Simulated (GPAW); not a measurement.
# SnS (Cmcm) in GPAW: equation of state

How stiff is SnS in PBE, and what volume does it want? The cell is scaled to several volumes.

Program: GPAW 26.7.0. These are calculated values, not measurements. Logs are shortened: lines on timing, memory, paths and dates and some standing lists are left out, and cuts for length are marked. The log counts tension as positive stress, the text compression.

## (1) The crystal as given

It takes space group Cmcm (No. 63, orthorhombic). The conventional cell has a = 4.148 Å, b = 11.480 Å, c = 4.177 Å, α = 90.00°, β = 90.00°, γ = 90.00°. Sn (site symmetry m2m) has 5 S at 2.63 to 2.96 Å as nearest neighbours. Around S (site symmetry m2m) lie 5 Sn at 2.63 to 2.96 Å.

Measurements of this composition are mostly on another form, of space group No. 62.

## (2) Equation of state, PBE

The input, run.py:

```python
from ase.eos import EquationOfState
from ase.io import Trajectory, read
from ase.units import GPa
from gpaw import GPAW, PW

atoms = read('POSCAR')

traj = Trajectory('eos.traj', 'w')
volumes, energies = [], []
for x in [0.94, 0.96, 0.98, 1.0, 1.02, 1.04, 1.06]:
    a = atoms.copy()
    a.set_cell(atoms.cell * x**(1 / 3), scale_atoms=True)
    calc = GPAW(mode=PW(600),
                xc='PBE',
                kpts={'size': (7, 7, 7), 'gamma': True},
                occupations={'name': 'fermi-dirac', 'width': 0.05},
                nbands=33,
                convergence={'density': 1e-05, 'energy': 1e-05},
                maxiter=150,
                txt=f'eos-{x:.2f}.txt')
    a.calc = calc
    energies.append(a.get_potential_energy(force_consistent=True))
    volumes.append(a.get_volume())
    p = -a.get_stress()[:3].mean() / GPa
    calc.write(f'eos-{x:.2f}.gpw')
    traj.write(a)
    print(f'{x:.2f} {volumes[-1]:10.4f} A^3 {energies[-1]:14.6f} eV {p:9.3f} GPa', flush=True)

v0, e0, B = EquationOfState(volumes, energies, eos='birchmurnaghan').fit()
print(f'V0 = {v0:.4f} A^3, E0 = {e0:.6f} eV, B0 = {B / GPa:.2f} GPa')
```

The input, POSCAR:

```
SnS
1.0
    2.0740000000     -5.7400000000      0.0000000000
    2.0740000000      5.7400000000      0.0000000000
    0.0000000000      0.0000000000      4.1770000000
Sn S
2 2
Direct
    0.1200000000      0.8800000000      0.7500000000
    0.8800000000      0.1200000000      0.2500000000
    0.3490000000      0.6510000000      0.7500000000
    0.6510000000      0.3490000000      0.2500000000
```

Potentials or basis: GPAW PAW data sets (gpaw-data 1.2.1), pw.

The run is started by

```sh
> OMP_NUM_THREADS=1 python run.py
```

The log of the run:

```text
__  _  _
 | _ |_)|_||  |
 |__||  | ||/\| - 26.7.0

Input parameters:
  mode=PW(ecut=600.0),
  convergence={'density': 1e-05, 'energy': 1e-05},
  kpts=MonkhorstPack(size=(7, 7, 7), gamma=True),
  maxiter=150,
  nbands=33,
  occupations=Occupations(name='fermi-dirac', width=0.05),
  xc=XC(name='PBE')

Diagonalizing LCAO Hamiltonian
Converting LCAO to pw mode

             Sn
           S

         S
       Sn

Atoms  # Å, Bohr magnetons
|   | symbol |        x |         y |        z |    initial magnetic moments |
|---|--------|----------|-----------|----------|-----------------------------|
| 0 |     Sn | 2.031662 |  4.273346 | 3.068798 | ( 0.0000,  0.0000,  0.0000) |
| 1 |     Sn | 2.031662 | -4.273346 | 1.022933 | ( 0.0000,  0.0000,  0.0000) |
| 2 |      S | 2.031662 |  1.698093 | 3.068798 | ( 0.0000,  0.0000,  0.0000) |
| 3 |      S | 2.031662 | -1.698093 | 1.022933 | ( 0.0000,  0.0000,  0.0000) |

Unit cell  # Å
| periodic |        x |         y |        z |  lengths |     angles |
|----------|----------|-----------|----------|----------|------------|
|      yes | 2.031662 | -5.622824 | 0.000000 | 5.978612 |  90.000000 |
|      yes | 2.031662 |  5.622824 | 0.000000 | 5.978612 |  90.000000 |
|      yes | 0.000000 |  0.000000 | 4.091731 | 4.091731 | 140.267987 |

Number of symmetries: 4
Symmetry operations  # r_c * U_cc + t_c -> r_c
|   | kind |            matrix            |
|---|------|------------------------------|
| 0 |  E   |  1, 0, 0,  0, 1, 0,  0, 0, 1 |
| 1 |  C2  |  0, 1, 0,  1, 0, 0,  0, 0,-1 |
| 2 |  σ   |  0,-1, 0, -1, 0, 0,  0, 0, 1 |
| 3 |  i   | -1, 0, 0,  0,-1, 0,  0, 0,-1 |

BZ-sampling:
  Number of BZ points: 343
  Number of IBZ points: 100

  Monkhorst-Pack size: [7, 7, 7]
  Monkhorst-Pack shift: [0, 0, 0]

K-points  # in reciprocal-cell coordinates
|     |                                coordinates |     weight |
|-----|--------------------------------------------|------------|
|   0 | (  0.00000000,   0.00000000,   0.00000000) | 0.00291545 |
|   1 | (  0.00000000,   0.00000000,   0.14285714) | 0.00583090 |
|   2 | (  0.00000000,   0.00000000,   0.28571429) | 0.00583090 |
|   3 | (  0.00000000,   0.00000000,   0.42857143) | 0.00583090 |
|   4 | (  0.14285714,  -0.14285714,  -0.42857143) | 0.00583090 |
|   5 | (  0.14285714,  -0.14285714,  -0.28571429) | 0.00583090 |
|   6 | (  0.14285714,  -0.14285714,  -0.14285714) | 0.00583090 |
|   7 | (  0.14285714,  -0.14285714,   0.00000000) | 0.00583090 |
|   8 | (  0.14285714,  -0.14285714,   0.14285714) | 0.00583090 |
|   9 | (  0.14285714,  -0.14285714,   0.28571429) | 0.00583090 |
| ... |                                            |            |
|  99 | (  0.42857143,   0.42857143,   0.42857143) | 0.01166181 |

Plane wave coefficients: 3144
Cutoff: 600.0 eV

Spin-components: 1 (collinear spins)
Bands:           33
Projectors:      22
Spin-degeneracy: 2
Datatype:        complex128

Parallelization:
  kpt:    1
  domain: 1
  band:   1

Density:
  Valence electrons: 40.0
  Components: 1
  Grid points: [35 35 24]
  Charge: 0.0  # |e|

Potential:
  Grid points: [35 35 24]

species:
  Sn:
    name:    Tin
    Z:       50.0
    valence: 14
    core:    36
    charge:  0.0  # [|e|]
    compensation charges:
      type: gauss
      rc: 0.38  # [Å]
      lmax: 2
    cutoffs:
      filter: 2.23  # [Å]
      core: 2.35  # [Å]
    projectors
    | kind |    occ | energy [eV] | rcut [Å] |
    |------|--------|-------------|----------|
    |   5s |  2.000 |     -10.538 |    1.201 |
    |   5p |  2.000 |      -3.696 |    1.270 |
    |   4d | 10.000 |     -25.845 |    1.185 |
    |    s |        |      16.674 |    1.201 |
    |    p |        |      23.515 |    1.270 |
    |    d |        |       1.367 |    1.185 |

    Using partial waves for Sn as LCAO basis

  S:
    name:    Sulfur
    Z:       16.0
    valence: 6
    core:    10
    charge:  0.0  # [|e|]
    compensation charges:
      type: gauss
      rc: 0.24  # [Å]
      lmax: 2
    cutoffs:
      filter: 1.77  # [Å]
      core: 1.66  # [Å]
    projectors
    | kind |    occ | energy [eV] | rcut [Å] |
    |------|--------|-------------|----------|
    |   3s |  2.000 |     -17.254 |    0.974 |
    |   3p |  4.000 |      -7.008 |    0.979 |
    |    s |        |       9.957 |    0.974 |
    |    p |        |      20.203 |    0.979 |
    |    d |        |       0.000 |    0.900 |

    Using partial waves for S as LCAO basis

Reference energy: -357736.626409  # eV

eigensolver:
  PPCG
  Converge bands: occupied
  niter=2

density mixing:
  MSR1-Mixer
  Pratt-step length: 0.05
  Maximum mixing coefficient: 0.75
  Old densities: 10
  SVD Regularization: 0.005
  Good broyden scale: 1.0
  Trust region scale: 1.0
  Backstep threshold: 4.0
  History deletion threshold: 6.0
  Fourier metric: weight=20.0, sigma=0.015

occupation numbers:
  Fermi-Dirac:
    width: 0.0500  # eV

poisson solver:
  ecut: 4800.0  # eV

xc functional:
  name: PBE with 2 nearest neighbor stencil

convergence criteria:
- Maximum integral of absolute [dens]ity change: 1e-05 electrons / valence electron
- Maximum [total energy] change in last 3 cyles: 1e-05 eV / valence electron
- Maximum integral of absolute [eigenst]ate change: 4e-08 eV^2 / valence electron
maximum number of iterations: 150

SCF iterations
|iter     | |      energy | eigst |  dens |
|---------|-|-------------|-------|-------|
|iter:   1| |  -18.562942 | +0.05 |       |
|iter:   2| |  -18.441118 | -1.85 | -1.24 |
|iter:   3| |  -17.993924 | -1.84 | -1.28 |
|iter:   4| |  -17.992802 | -2.88 | -1.84 |
|iter:   5| |  -17.990837 | -3.66 | -2.22 |
|iter:   6| |  -17.991095 | -4.55 | -2.55 |
|iter:   7| |  -17.991114c| -5.97 | -3.40 |
|iter:   8| |  -17.991116c| -7.10 | -3.94 |
|iter:   9| |  -17.991116c| -7.59c| -4.68 |
|iter:  10| |  -17.991116c| -8.03c| -5.27c|

Converged in 10 steps
Energy contributions relative to reference atoms: (reference = -357736.626409)

Energy contributions:
  Kinetic:          25.935934
  Coulomb:         -25.826468
  Zero:              0.146097
  External:          0.000000
  Xc:              -18.246660
  Entropy:          -0.000035
  Spinorbit:         0.000000
  ----------------------------
  Free energy:     -17.991134
  Extrapolated:    -17.991116

dipole moment: (0.000005, -0.000000, 0.000005)  # |e|*Ang

Fermi level: 6.788
Eigenvalues  # (at kpt = [0.000, 0.000, 0.000])
| band index |      eig [eV] | occ [0-2] |
|------------|---------------|-----------|
|          0 |       -15.006 |     2.000 |
|        ... |               |           |
|         12 |         0.375 |     2.000 |
|         13 |         0.557 |     2.000 |
|         14 |         1.775 |     2.000 |
|         15 |         2.529 |     2.000 |
|         16 |         2.990 |     2.000 |
|         17 |         3.899 |     2.000 |
|         18 |         4.410 |     2.000 |
|         19 |         5.768 |     2.000 |
|         20 |         9.971 |     0.000 |
|         21 |        10.345 |     0.000 |
|         22 |        10.538 |     0.000 |
|         23 |        10.898 |     0.000 |
|         24 |        11.694 |     0.000 |
|         25 |        12.312 |     0.000 |
|         26 |        12.333 |     0.000 |
|         27 |        12.674 |     0.000 |
|        ... |               |           |
|         32 |        16.359 |     0.000 |

Gap: 0.594 eV
Transition (v -> c):
  (s=0, k=50, n=19, [0.29, 0.29, 0.00]) -> (s=0, k=96, n=20, [0.43, 0.43, 0.00])
Direct/indirect transitions are different
Direct gap: 0.840 eV
Transition at: (s=0, k=55, n=19, [0.43, -0.43, -0.29])

Stress tensor  # eV/Ang^3
|         x |         y |         z |
|-----------|-----------|-----------|
| -0.008173 | -0.000000 |  0.000000 |
| -0.000000 | -0.022088 | -0.000000 |
|  0.000000 | -0.000000 | -0.007739 |

# Writing to eos-0.94.gpw (mode='')
```

stdout:

```text
<dir> UserWarning: The angles between your unit-cell vectors are 90.0, 90.0 and 140.3 degrees.  Results may be wrong!  Please Niggli-reduce your unit-cell so that the angles are closer to 90 degrees:

  from ase.build import niggli_reduce
  niggli_reduce(atoms)

  warnings.warn(
0.94    93.4852 A^3     -17.991134 eV     2.029 GPa
0.96    95.4743 A^3     -18.008577 eV     0.704 GPa
0.98    97.4633 A^3     -18.010426 eV    -0.485 GPa
1.00    99.4524 A^3     -17.998281 eV    -1.551 GPa
1.02   101.4414 A^3     -17.973569 eV    -2.507 GPa
1.04   103.4305 A^3     -17.937612 eV    -3.364 GPa
1.06   105.4195 A^3     -17.891545 eV    -4.132 GPa
V0 = 96.7098 A^3, E0 = -18.011456 eV, B0 = 57.05 GPa
```

Run time: 30 min. Hardware: 1 thread of Arm Neoverse V1, shared host; peak memory 0.74 GiB.

What came out:

```yaml
Equilibrium_volume: 24.18 Å³/atom
Bulk_modulus_at_fixed_shape_and_positions: 57 GPa
Pressure_derivative_of_the_bulk_modulus: 4.3
```

Energy against volume, from the lowest point:
| volume (Å³/atom) | energy (meV/atom) |
| --- | --- |
| 23.371 | 4.82 |
| 23.869 | 0.46 |
| 24.366 | 0.00 |
| 24.863 | 3.04 |
| 25.360 | 9.21 |
| 25.858 | 18.20 |
| 26.355 | 29.72 |

Caveat: the cell was scaled at fixed shape and fractional positions, which overstates the stiffness of a crystal with free parameters, most of all of layers and chains; the cell was measured hot, at 905 K; the program warned that so skewed a cell can give wrong results.
